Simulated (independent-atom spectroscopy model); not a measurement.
Model calculation of the refractive index n = 1 − δ + i β from Henke atomic scattering factors, independent atoms; the tables cover 30 eV to 30 keV.

The intended calculation: KZnP, density 3.062 g/cm³, photon energy 6930.3 eV.

Question: This was typed. What does the program do?

```yaml
formula: KZnP
density: 3062   # g/cm3
photon_energy: 6930.3   # eV
```

Answer: It runs and returns δ = 1.244e-02, β = 5.749e-04. The density was typed in kg/m³, 1000 times too large, and δ and β scale with it. The sound input gives δ = 1.244e-05 and β = 5.749e-07.
